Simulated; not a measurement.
**CaGe2: relaxing cell and atoms and single point**

Aim: for CaGe2, 2 runs in a chain (relaxing cell and atoms and single point).

Method: DFT LDA, scalar-relativistic, plane waves, PAW.

## Step 1: The system as given

Symmetry: R-3m, No. 166, trigonal system. Conventional cell: a = 4.049 Å, b = 4.049 Å, c = 30.463 Å, α = 90.00°, β = 90.00°, γ = 120.00°. Ca (site symmetry 3m) is surrounded by 7 Ge at 3.04 to 3.18 Å. Around Ge (site symmetry 3m) lie 3 Ge at 2.60 Å. Ge (site symmetry 3m) is surrounded by 3 Ge at 2.56 Å.

As a file:

```cif
data_structure
_symmetry_space_group_name_H-M 'P 1'
_symmetry_Int_Tables_number 1
_cell_length_a 10.4201
_cell_length_b 10.4201
_cell_length_c 10.4201
_cell_angle_alpha 22.408
_cell_angle_beta 22.408
_cell_angle_gamma 22.408
_cell_volume 144.19
loop_
_atom_site_label
_atom_site_type_symbol
_atom_site_fract_x
_atom_site_fract_y
_atom_site_fract_z
_atom_site_occupancy
Ca1 Ca 0.91924 0.91924 0.91924 1
Ca2 Ca 0.08076 0.08076 0.08076 1
Ge1 Ge 0.81483 0.81483 0.81483 1
Ge2 Ge 0.18517 0.18517 0.18517 1
Ge3 Ge 0.64950 0.64950 0.64950 1
Ge4 Ge 0.35050 0.35050 0.35050 1
```

The structure rests on an entry of the Materials Project (structure only); cell or positions may have been set otherwise for this series.

## Step 2: Relaxing cell and atoms: CaGe2, no spin

The input, input.yaml:

```yaml
crystal:
  lattice:
    - [2.0246378771, 1.1689252233, 10.154470322]
    - [-2.0246378771, 1.1689252233, 10.154470322]
    - [0.0, -2.3378504467, 10.154470322]
  atoms:
    - { symbol: Ca, position: [0.919238, 0.919238, 0.919238] }
    - { symbol: Ca, position: [0.080762, 0.080762, 0.080762] }
    - { symbol: Ge, position: [0.814827, 0.814827, 0.814827] }
    - { symbol: Ge, position: [0.185173, 0.185173, 0.185173] }
    - { symbol: Ge, position: [0.649501, 0.649501, 0.649501] }
    - { symbol: Ge, position: [0.350499, 0.350499, 0.350499] }
scf:
  occupations: { method: gaussian, width: 0.05 }
output:
  forces: true
  stress: true
  eigenvalues: true
  write_density: true
  write_potential: true
  elf: true
  volumetric_format: npy
kpoints:
  mp_grid: { grid: [18, 18, 18] }
hamiltonian:
  xc: lda
relax:
  f_tol: 0.01
  adjacent_minimum: "off"
  cell: { stress_tol: 0.05 }
```

The run is started by

```bash
> dft run input.yaml --threads 8 --pin off --max-ram 20480MiB --backend cpu --events-out ev --progress --plain --runs-dir out
```

Output:

```text
Warning: RAYON_NUM_THREADS=8 ignored (pool sized by the plan → 8); use --threads N
basis.fft_grid_basis auto: the FFT boxes are laid along the combinations [[1, -1, 0], [0, 1, 0], [0, -1, 1]] of the cell's own vectors, 4.049, 10.420 and 4.049 Å long. The dense box has 30×72×30 points. Along the cell's own vectors, as sized, it would have 72×72×72, 5.76 times as many. Of the 12 symmetry operations that the crystal satisfies within crystal.symmetry.tolerance (time reversal apart; of a slab, those that keep its plane) the dense box along the cell's own vectors carries 12, and the one as laid loses 8 of those. basis.fft_grid_basis: typed keeps the cell's own vectors: state it where this run's energies or levels are differenced outside the engine with another run's, or held beside a run that keeps those vectors. Those combinations have planes normal to reciprocal vector 3, as the cell's own vectors have. Each planar average written beside output.write_density, output.write_potential has a row for each plane of the box: 30. The volumetric files lie along those combinations, not along the cell's own vectors: a cube or XSF file states them, and fields.json those of NumPy files.
Engine: dft, x86_64-unknown-linux-gnu
Pseudopotentials: kind: paw
Pseudopotential: Ca, paw, valence charge 10, recommended cutoff 420 eV (normal), Ca.paw
Pseudopotential: Ge, paw, valence charge 14, recommended cutoff 420 eV (normal), Ge.paw
Functional definition: SPW92
  exchange = slater_x
  correlation = pw_c
Crystal: 6 atoms, lattice volume = 144.192 Å³
Basis set: ecut = 420 eV, 2811 PW (Γ), FFT grids on a1−a2, a2, −a2+a3
Bands: 46, of which v1, the nominal top of the filled ones, is band 38 counted from 1 (37 counted from 0)
Symmetry: 12 space group operations
Space group: R-3m (ITA 166), of the structure as read, at distance tolerance 5.2e-5 Å
k-points: 580 of 5832
Non-local potential: Ca, projectors of the file, l = 0: 3, l = 1: 2, l = 2: 2
Non-local potential: Ge, projectors of the file, l = 0: 2, l = 1: 2, l = 2: 3, l = 3: 1
PAW form: soft (Blöchl's): semilocal exchange-correlation on the pseudo side does not see the compensation charge
PAW frozen core: Ca, regenerated for the run's functional, and the local potential with it (the file was generated under x = pbe(κ = 0.804, μ = 0.2195149727645171), c = pbe(β = 0.06672455060314922))
PAW frozen core: Ge, regenerated for the run's functional, and the local potential with it (the file was generated under x = pbe(κ = 0.804, μ = 0.2195149727645171), c = pbe(β = 0.06672455060314922))
PAW one-centre angular grid: Ca, 110 points (default); XC on 64 Gauss nodes
PAW one-centre angular grid: Ge, 590 points (default); XC on 64 Gauss nodes
Initial density: superposition of atomic densities (neutral atoms: chi_scale 0, normalization atom), corrected by the library's trained network
Initial wavefunctions: pseudopotential atomic-orbital guess
Functional: x = slater, c = lda
SCF iter   1: F=—  HF=-20411.304609 eV  |F-HF|=—  |Δ(HF+E_count)|=         —  Δρ=5.72e-3  dr2=3.87e-2  ethr=1.77e-3  ⟨swp⟩=9.6  Hψ=117388  notcnv=0  defer=40
preconditioner: auto → Kerker (q_TF=auto, 2.452 Å⁻¹)  [metal: Δε(μ)=0.002 eV  Ē_g=20.790 eV  σ=0.050 eV  W_gap=0.02  n_scr=42 (ndim 8)  ℏωp=26.2 eV  f_vac=0.002  D(μ)=0.77/eV (n_scr^D=2)]
SCF iter   2: F=—  HF=-20411.298864 eV  |F-HF|=—  |Δ(HF+E_count)|=   5.74e-3  Δρ=3.09e-3  dr2=1.86e-2  ethr=5.09e-5  ⟨swp⟩=3.0  Hψ=53559  notcnv=0  defer=1146
SCF iter   3: F=—  HF=-20411.296380 eV  |F-HF|=—  |Δ(HF+E_count)|=   2.48e-3  Δρ=8.57e-4  dr2=4.49e-3  ethr=2.45e-5  ⟨swp⟩=2.0  Hψ=27427  notcnv=0  defer=1146
SCF iter   4: F=—  HF=-20411.295696 eV  |F-HF|=—  |Δ(HF+E_count)|=   6.84e-4  Δρ=3.52e-4  dr2=1.39e-3  ethr=5.91e-6  ⟨swp⟩=2.2  Hψ=45756  notcnv=0  defer=1146
SCF iter   5: F=—  HF=-20411.295479 eV  |F-HF|=—  |Δ(HF+E_count)|=   2.17e-4  Δρ=1.83e-4  dr2=4.14e-4  ethr=1.83e-6  ⟨swp⟩=2.5  Hψ=43201  notcnv=0  defer=1146
SCF iter   6: F=—  HF=-20411.295403 eV  |F-HF|=—  |Δ(HF+E_count)|=   7.68e-5  Δρ=8.26e-5  dr2=2.48e-5  ethr=5.45e-7  ⟨swp⟩=2.0  Hψ=28675  notcnv=0  defer=1146
SCF iter   7: F=—  HF=-20411.295399 eV  |F-HF|=—  |Δ(HF+E_count)|=   3.73e-6  Δρ=3.45e-5  dr2=2.93e-6  ethr=3.26e-8  ⟨swp⟩=2.0  Hψ=41310  notcnv=0  defer=1258
SCF iter   8: F=—  HF=-20411.295398 eV  |F-HF|=—  |Δ(HF+E_count)|=   1.04e-6  Δρ=1.70e-5  dr2=8.41e-7  ethr=3.85e-9  ⟨swp⟩=2.0  Hψ=46309  notcnv=0  defer=1260
SCF iter   9: F=-20411.295397 eV  HF=-20411.295397 eV  |F-HF|=6.74e-8  |Δ(HF+E_count)|=   4.10e-7  Δρ=5.00e-6  dr2=9.80e-8  ethr=1.32e-10  ⟨swp⟩=11.3  Hψ=190287  notcnv=0
SCF 1 converged in 9 iterations: F = -20411.295397 eV  dr2 = 9.80e-8
relax step   1: F+E_penalty+E_count = -20411.29539741 eV  Δ(F+E_penalty+E_count) = +0.000e0 eV  max|allowed force component| = 1.740e-1 eV/Å  Δτ_max = 0.0000 Å  P = -4.404 GPa  Ω = 144.192 Å³  (9 SCF iters, dr2 threshold 1.00e-7 eV, accepted)
Crystal: 6 atoms, lattice volume = 130.644 Å³
Basis set: ecut = 420 eV, 2589 PW (Γ), FFT grids on a1−a2, a2, −a2+a3
Initial density: handed on by an earlier stage of this run
Initial wavefunctions: those handed on with the density
iter 1 solved again at ethr=1.28e-4 eV; its pass at ethr=3.10e-3 eV (dr2=9.71e-2 eV) is discarded
SCF iter   1: F=—  HF=-20411.490326 eV  |F-HF|=—  |Δ(HF+E_count)|=         —  Δρ=5.08e-3  dr2=9.74e-2  ethr=1.28e-4  ⟨swp⟩=1.2  Hψ=132697  notcnv=0
preconditioner: auto → Kerker (q_TF=auto, 2.493 Å⁻¹)  [metal: Δε(μ)=0.006 eV  Ē_g=20.819 eV  σ=0.050 eV  W_gap=0.07  n_scr=36 (ndim 8)  ℏωp=27.6 eV  f_vac=0.000  D(μ)=1.02/eV (n_scr^D=2)]
SCF iter   2: F=—  HF=-20411.472276 eV  |F-HF|=—  |Δ(HF+E_count)|=   1.80e-2  Δρ=3.22e-3  dr2=4.15e-2  ethr=1.28e-4  ⟨swp⟩=2.3  Hψ=33257  notcnv=0
SCF iter   3: F=—  HF=-20411.460841 eV  |F-HF|=—  |Δ(HF+E_count)|=   1.14e-2  Δρ=1.20e-3  dr2=4.35e-3  ethr=5.47e-5  ⟨swp⟩=2.6  Hψ=38251  notcnv=0
SCF iter   4: F=—  HF=-20411.459110 eV  |F-HF|=—  |Δ(HF+E_count)|=   1.73e-3  Δρ=5.04e-4  dr2=6.43e-4  ethr=5.72e-6  ⟨swp⟩=2.0  Hψ=47585  notcnv=0
SCF iter   5: F=—  HF=-20411.458932 eV  |F-HF|=—  |Δ(HF+E_count)|=   1.78e-4  Δρ=1.91e-4  dr2=9.18e-5  ethr=8.46e-7  ⟨swp⟩=3.0  Hψ=45308  notcnv=0
SCF iter   6: F=—  HF=-20411.458913 eV  |F-HF|=—  |Δ(HF+E_count)|=   1.85e-5  Δρ=4.12e-5  dr2=9.08e-6  ethr=1.21e-7  ⟨swp⟩=2.0  Hψ=31911  notcnv=0
SCF iter   7: F=—  HF=-20411.458913 eV  |F-HF|=—  |Δ(HF+E_count)|=   1.03e-7  Δρ=2.36e-5  dr2=2.92e-6  ethr=1.19e-8  ⟨swp⟩=2.0  Hψ=43920  notcnv=0
SCF iter   8: F=—  HF=-20411.458912 eV  |F-HF|=—  |Δ(HF+E_count)|=   8.15e-7  Δρ=1.24e-5  dr2=1.76e-6  ethr=3.84e-9  ⟨swp⟩=2.0  Hψ=42254  notcnv=0
SCF iter   9: F=-20411.458912 eV  HF=-20411.458912 eV  |F-HF|=4.09e-7  |Δ(HF+E_count)|=   3.04e-7  Δρ=4.85e-6  dr2=4.31e-7  ethr=7.89e-10  ⟨swp⟩=7.5  Hψ=161307  notcnv=0
the search or the solves at the SCF's close seem to have found levels that the self-consistency loop had missed (the run counts 4). By its estimate they hold under 1e-12 electrons; where the run keeps them, the occupations were computed again with them
SCF 2 converged in 9 iterations: F = -20411.458912 eV  dr2 = 4.31e-7
relax step   2: F+E_penalty+E_count = -20411.45891155 eV  Δ(F+E_penalty+E_count) = -1.635e-1 eV  max|allowed force component| = 2.678e-1 eV/Å  Δτ_max = 0.0258 Å  P = +0.695 GPa  Ω = 130.644 Å³  energy of the carried Pulay correction = +1.467e-3 eV  (9 SCF iters, dr2 threshold 6.00e-7 eV, accepted)
Crystal: 6 atoms, lattice volume = 132.323 Å³
Basis set: ecut = 420 eV, 2619 PW (Γ), FFT grids on a1−a2, a2, −a2+a3
iter 1 solved again at ethr=1.20e-5 eV; its pass at ethr=3.10e-3 eV (dr2=9.15e-3 eV) is discarded
SCF iter   1: F=—  HF=-20411.475280 eV  |F-HF|=—  |Δ(HF+E_count)|=         —  Δρ=1.87e-3  dr2=9.23e-3  ethr=1.20e-5  ⟨swp⟩=1.5  Hψ=133484  notcnv=0
preconditioner: auto → Kerker (q_TF=auto, 2.487 Å⁻¹)  [metal: Δε(μ)=0.006 eV  Ē_g=21.001 eV  σ=0.050 eV  W_gap=0.07  n_scr=36 (ndim 8)  ℏωp=27.4 eV  f_vac=0.000  D(μ)=0.65/eV (n_scr^D=2)]
SCF iter   2: F=—  HF=-20411.474253 eV  |F-HF|=—  |Δ(HF+E_count)|=   1.03e-3  Δρ=1.09e-3  dr2=4.79e-3  ethr=1.20e-5  ⟨swp⟩=1.0  Hψ=26681  notcnv=0
SCF iter   3: F=—  HF=-20411.473475 eV  |F-HF|=—  |Δ(HF+E_count)|=   7.78e-4  Δρ=2.85e-4  dr2=1.01e-3  ethr=6.30e-6  ⟨swp⟩=2.0  Hψ=27919  notcnv=0
SCF iter   4: F=—  HF=-20411.473338 eV  |F-HF|=—  |Δ(HF+E_count)|=   1.37e-4  Δρ=2.08e-4  dr2=3.37e-4  ethr=1.32e-6  ⟨swp⟩=2.0  Hψ=44437  notcnv=0
SCF iter   5: F=—  HF=-20411.473275 eV  |F-HF|=—  |Δ(HF+E_count)|=   6.33e-5  Δρ=9.88e-5  dr2=5.96e-5  ethr=4.43e-7  ⟨swp⟩=2.0  Hψ=47563  notcnv=0
SCF iter   6: F=—  HF=-20411.473263 eV  |F-HF|=—  |Δ(HF+E_count)|=   1.17e-5  Δρ=4.09e-5  dr2=4.89e-6  ethr=7.85e-8  ⟨swp⟩=2.0  Hψ=28842  notcnv=0
SCF iter   7: F=-20411.473263 eV  HF=-20411.473263 eV  |F-HF|=1.36e-7  |Δ(HF+E_count)|=   4.18e-7  Δρ=1.12e-5  dr2=3.63e-7  ethr=7.89e-10  ⟨swp⟩=8.2  Hψ=174651  notcnv=0
SCF 3 converged in 7 iterations: F = -20411.473263 eV  dr2 = 3.63e-7
relax step   3: F+E_penalty+E_count = -20411.47326285 eV  Δ(F+E_penalty+E_count) = -1.435e-2 eV  max|allowed force component| = 6.271e-2 eV/Å  Δτ_max = 0.0279 Å  P = -0.056 GPa  Ω = 132.323 Å³  energy of the carried Pulay correction = +1.278e-3 eV  (7 SCF iters, dr2 threshold 6.00e-7 eV, accepted)
[... 11 lines left out ...]
relax step   4: F+E_penalty+E_count = -20411.47388774 eV  Δ(F+E_penalty+E_count) = -6.249e-4 eV  max|allowed force component| = 5.703e-3 eV/Å  Δτ_max = 0.0041 Å  P = -0.017 GPa  Ω = 132.186 Å³  energy of the carried Pulay correction = +1.293e-3 eV  (6 SCF iters, dr2 threshold 2.46e-7 eV, accepted)
Initial wavefunctions: pseudopotential atomic-orbital guess (no wavefunctions were taken with the density)
iter 1 solved again at ethr=4.29e-7 eV; its pass at ethr=3.10e-3 eV (dr2=3.26e-4 eV) is discarded
SCF iter   1: F=—  HF=-20411.472450 eV  |F-HF|=—  |Δ(HF+E_count)|=         —  Δρ=4.82e-5  dr2=6.95e-7  ethr=4.29e-7  ⟨swp⟩=3.0  Hψ=174643  notcnv=0
preconditioner: auto → Kerker (q_TF=auto, 2.488 Å⁻¹)  [metal: Δε(μ)=0.005 eV  Ē_g=20.984 eV  σ=0.050 eV  W_gap=0.06  n_scr=36 (ndim 8)  ℏωp=27.4 eV  f_vac=0.000  D(μ)=0.65/eV (n_scr^D=2)]
SCF iter   2: F=—  HF=-20411.472448 eV  |F-HF|=—  |Δ(HF+E_count)|=   1.74e-6  Δρ=4.56e-5  dr2=1.33e-6  ethr=9.14e-10  ⟨swp⟩=2.0  Hψ=47850  notcnv=0
SCF iter   3: F=—  HF=-20411.472448 eV  |F-HF|=—  |Δ(HF+E_count)|=   2.19e-8  Δρ=1.79e-5  dr2=2.53e-7  ethr=9.14e-10  ⟨swp⟩=2.3  Hψ=45277  notcnv=0
SCF iter   4: F=—  HF=-20411.472448 eV  |F-HF|=—  |Δ(HF+E_count)|=   1.60e-7  Δρ=2.46e-6  dr2=1.64e-8  ethr=3.33e-10  ⟨swp⟩=2.8  Hψ=48069  notcnv=0
SCF iter   5: F=—  HF=-20411.472448 eV  |F-HF|=—  |Δ(HF+E_count)|=   3.67e-9  Δρ=4.91e-7  dr2=3.45e-9  ethr=2.16e-11  ⟨swp⟩=2.0  Hψ=47528  notcnv=0
SCF iter   6: F=—  HF=-20411.472448 eV  |F-HF|=—  |Δ(HF+E_count)|=  4.66e-10  Δρ=3.21e-7  dr2=9.03e-10  ethr=4.55e-12  ⟨swp⟩=2.8  Hψ=47866  notcnv=0
SCF iter   7: F=—  HF=-20411.472448 eV  |F-HF|=—  |Δ(HF+E_count)|=  1.42e-10  Δρ=2.15e-7  dr2=1.56e-10  ethr=1.19e-12  ⟨swp⟩=2.0  Hψ=47562  notcnv=0
SCF iter   8: F=-20411.472448 eV  HF=-20411.472448 eV  |F-HF|=1.46e-11  |Δ(HF+E_count)|=  7.64e-11  Δρ=8.42e-8  dr2=2.34e-11  ethr=1.00e-12  ⟨swp⟩=5.1  Hψ=104834  notcnv=0
SCF 5 converged in 8 iterations: F = -20411.472448 eV  dr2 = 2.34e-11
relax step   5: F+E_penalty+E_count = -20411.47244817 eV  Δ(F+E_penalty+E_count) = +1.440e-3 eV  max|allowed force component| = 5.568e-3 eV/Å  Δτ_max = 0.0000 Å  P = -0.012 GPa  Ω = 132.186 Å³  stress off target by 2.82e-2 GPa  SCF on the basis re-selected at this cell (its energy is not comparable with the rows above)  (8 SCF iters)
basis re-selected at this cell: Δ(F+E_penalty+E_count) = +1.440e-3 eV, ΔP = +0.005 GPa vs the last step (what re-selecting the basis moved, of the pressure what is left beyond the Pulay correction that the steps carried, after the strain that the cell walked since its last selection, with what the two solves' SCF thresholds leave and, on support functions, any second-order correction that the steps lacked; it is no measure of the basis error at this ecutwfc). The dense FFT grid was sized anew with the basis: this SCF ran on 27×72×27 points, the steps before it on 30×72×30, so part of this shift can come from that change (see relax.cell in the input reference). This SCF's stress stands 2.82e-2 GPa from its target on what of the cell is left free (relax.cell.stress_tol is 5.00e-2 GPa) and its largest allowed force component is 5.57e-3 eV/Å (relax.f_tol is 1.00e-2 eV/Å): within both
SCF converged after 8 iterations
Free energy (F): -20411.472448 eV
Harris-Foulkes:  -20411.472448 eV  (|F-HF|=1.46e-11)
Internal energy: -20411.471631 eV  (E = F + TS)
E sigma→0 (E₀):  -20411.472040 eV
Entropy (-TS):   -0.000817 eV (-0.136 meV/atom)
Fermi energy:    9.661976 eV
--- Per-component energies (eV) ---
  E_band       = -795.722507
  E_kinetic    = 1009.356992
  E_local      = -11185.474865  (includes V_loc(G=0)·N_el)
  E_nonlocal   = 1818.109393
  E_hartree    = 4781.783855
  E_xc         = -575.472932
  E_vxc        = -605.909886  (∫ρ·V_xc dr)
  E_paw        = -9395.138253  (= ΣΔE_a)
  E_vpaw       = -1395.372842  (= ΣTr[D̂ρ^β])
  E_aug_tail   = 0.001155  (compensation charges beyond the density's cutoff)
  E_ewald      = -6872.836611
  E_core_change = 8.199636  (= ΣΔE_core)
  E_smearing   = -0.000817  (= −TS)
  E_closure    = -0.000000  (closes the sum)
  Σ components = -20411.472448   (vs F -20411.472448, Δ=0.00e0)
--- Forces (eV/Å), atoms counted from 1 ---
  atom   1  Ca     0.00000000     0.00000000    -0.00556848
  atom   2  Ca     0.00000000    -0.00000000     0.00556848
  atom   3  Ge     0.00000000    -0.00000000     0.00345971
  atom   4  Ge     0.00000000     0.00000000    -0.00345971
  atom   5  Ge     0.00000000     0.00000000    -0.00345762
  atom   6  Ge     0.00000000    -0.00000000     0.00345762
  max |Σ_I F_I| component: 3.47e-18 eV/Å
--- Stress (GPa, compression-positive) ---
       -0.003756       0.000000      -0.000000
        0.000000      -0.003756       0.000000
       -0.000000       0.000000      -0.028192
  P = ⅓ Tr σ = -0.0119 GPa (-0.119 kbar)
--- Band table (eV; the first three rows and the last of 580) ---
  k-point 0: bands = ["-31.2794", "-31.2789", "-15.6034", "-15.6034", "-15.5160", "-15.5160", "-15.4334", "-15.3905", "-15.3518", "-15.3518", "-15.3211", "-15.3211", "-15.1222", "-15.1222", "-15.0566", "-15.0566", "-14.9807", "-14.9180", "-14.9096", "-14.9096", "-14.8571", "-14.8571", "-12.6635", "-12.6354", "-12.5100", "-12.5100", "-12.5093", "-12.5093", "-2.8473", "-2.0864", "2.7736", "4.5569", "7.1298", "8.1900", "8.1900", "9.0072", "9.0072", "9.7866", "10.1281", "10.5272", "10.5272", "11.2669", "11.5895", "11.5895", "11.8233", "12.6538"]
  k-point 1: bands = ["-31.2791", "-31.2786", "-15.6038", "-15.6027", "-15.5150", "-15.5141", "-15.4331", "-15.3923", "-15.3533", "-15.3523", "-15.3208", "-15.3206", "-15.1225", "-15.1213", "-15.0558", "-15.0549", "-14.9807", "-14.9195", "-14.9107", "-14.9096", "-14.8576", "-14.8571", "-12.6622", "-12.6344", "-12.5140", "-12.5134", "-12.5109", "-12.5101", "-2.8107", "-2.0532", "2.8032", "4.5185", "7.1712", "7.8228", "8.1125", "8.4694", "8.9069", "10.1251", "10.3026", "10.4922", "10.5929", "11.4099", "11.6681", "11.7308", "11.8851", "12.5710"]
  k-point 2: bands = ["-31.2782", "-31.2778", "-15.6047", "-15.6005", "-15.5124", "-15.5088", "-15.4321", "-15.3977", "-15.3574", "-15.3534", "-15.3204", "-15.3197", "-15.1231", "-15.1187", "-15.0536", "-15.0502", "-14.9804", "-14.9243", "-14.9136", "-14.9093", "-14.8590", "-14.8572", "-12.6584", "-12.6316", "-12.5255", "-12.5253", "-12.5133", "-12.5127", "-2.7017", "-1.9537", "2.8841", "4.3926", "7.0624", "7.3009", "7.7421", "7.9093", "8.6667", "9.7785", "10.5933", "10.7140", "10.7587", "11.7163", "11.9799", "12.0229", "12.0856", "12.3650"]
  k-point 579: bands = ["-31.2792", "-31.2791", "-15.6034", "-15.6034", "-15.5160", "-15.5160", "-15.4334", "-15.3905", "-15.3518", "-15.3518", "-15.3210", "-15.3210", "-15.1222", "-15.1222", "-15.0566", "-15.0566", "-14.9808", "-14.9180", "-14.9096", "-14.9096", "-14.8571", "-14.8571", "-12.6520", "-12.6470", "-12.5104", "-12.5104", "-12.5088", "-12.5088", "-2.8045", "-2.1530", "3.3708", "3.6405", "8.2475", "8.2475", "8.4980", "8.7619", "8.8344", "8.8344", "10.0838", "10.3152", "11.0108", "11.0108", "11.6581", "11.6581", "12.0760", "12.0760"]
--- Relaxed structure (4 steps of the walk, 4 accepted, 1 SCFs on fresh bases) ---
  F+E_penalty+E_count = -20411.47244817 eV   max|allowed force component| = 5.568e-3 eV/Å   (the final SCF, on the basis selected at the relaxed cell)
  cell:  # Å, volume = 132.1862 Å³
    - [1.972091682794459, 1.1385876639118986, 9.811633016186311]
    - [-1.972091682794459, 1.1385876639118986, 9.811633016186311]
    - [-1.5293779366889782e-34, -2.2771753278721083, 9.811633016180705]
  atoms:
    - { symbol: Ca, position: [0.9197854375905802, 0.9197854375905802, 0.9197854375905803] }
    - { symbol: Ca, position: [0.0802145624094199, 0.0802145624094199, 0.0802145624094199] }
    - { symbol: Ge, position: [0.8146389656608333, 0.8146389656608333, 0.8146389656608333] }
    - { symbol: Ge, position: [0.18536103433916698, 0.18536103433916698, 0.18536103433916698] }
    - { symbol: Ge, position: [0.6494618500753745, 0.6494618500753745, 0.6494618500753747] }
    - { symbol: Ge, position: [0.35053814992462556, 0.35053814992462556, 0.3505381499246257] }
```

Run time: 2.9 min. Hardware: 8 threads of Intel Xeon Platinum 8259CL at 2.50GHz (Skylake/Cascade Lake), shared host; peak memory 2.6 GiB.

Relaxation path:

| step | E - E(step 1) (eV/cell) | largest force component (eV/Å) | pressure (GPa) | volume (Å³) |
| --- | --- | --- | --- | --- |
| 1 | 0.0000 | 0.1740 | -4.40 | 144.19 |
| 2 | -0.1635 | 0.2678 | 0.69 | 130.64 |
| 3 | -0.1779 | 0.0627 | -0.06 | 132.32 |
| 4 | -0.1785 | 0.0057 | -0.02 | 132.19 |
| 5 | -0.1771 | 0.0056 | -0.01 | 132.19 |

Step 1 is the start. Step 5 repeats the geometry before it on a plane-wave basis chosen anew for that cell, so its energy need not be comparable with the rows above.

Lengths and angles in the start's conventional setting:

|  | before | after | change |
| --- | --- | --- | --- |
| a (Å) | 4.049 | 3.944 | -2.6 % |
| b (Å) | 4.049 | 3.944 | -2.6 % |
| c (Å) | 30.463 | 29.435 | -3.4 % |
| volume (Å³/atom) | 24.03 | 22.03 | -8.3 % |
| shortest distance (Å) | 2.561 | 2.492 | -2.7 % |
| space group (0.01 Å) | R-3m | R-3m | same |

Forces and stress were held to the start's 12 operations: a distortion of lower symmetry was not tested.

Axes a, b and c in the maps are those of this run's conventional cell (a, b, c = 3.944, 3.944, 29.435 Å).

Density in a lattice plane of the grid's cell (edges 3.94 and 29.43 Å, at 0.000 of the third edge), which holds Ca and Ge.

Ten even steps from '0' (0.03 e/Å³) to '9' (50.28 e/Å³):
```
000000
000000
000000
100000
000000
000000
900000
000000
000000
000000
000000
000000
900000
000000
000000
100000
000000
000000
000000
000000
```
Columns run along the first of these edges and rows up along the second, over one cell in 6 and 20 even steps from the bottom left corner. Atoms in the plane (fractional): Ca at (1.00, 0.92), Ca at (1.00, 0.08), Ge at (1.00, 0.81), Ge at (0.00, 0.19), Ge at (1.00, 0.65), Ge at (0.00, 0.35).

ELF in the same plane.

Values, 12 rows by 6 columns:
```
0.76 0.82 0.06 0.17 0.06 0.82
0.16 0.38 0.55 0.39 0.55 0.38
0.50 0.24 0.05 0.12 0.05 0.24
0.11 0.37 0.56 0.42 0.56 0.37
0.47 0.20 0.05 0.13 0.05 0.20
0.03 0.15 0.55 0.69 0.55 0.15
0.47 0.20 0.05 0.13 0.05 0.20
0.11 0.37 0.56 0.42 0.56 0.37
0.50 0.24 0.05 0.12 0.05 0.24
0.16 0.38 0.55 0.39 0.55 0.38
0.76 0.82 0.06 0.17 0.06 0.82
0.07 0.21 0.56 0.67 0.56 0.21
```
Columns run along the first of these edges and rows up along the second, over one cell in 6 and 12 even steps from the bottom left corner. Atoms in the plane (fractional): Ca at (1.00, 0.92), Ca at (1.00, 0.08), Ge at (1.00, 0.81), Ge at (0.00, 0.19), Ge at (1.00, 0.65), Ge at (0.00, 0.35).

Both are smooth fields of the valence electrons: close to the nuclei they are not physical.

The highest ELF values outside the cores: 0.83 beside Ge, off the lines to its neighbours, 1.4 Å from Ge; 0.69 on the Ge–Ge line, 1.3 Å from Ge.

[end of part 1 of 2]
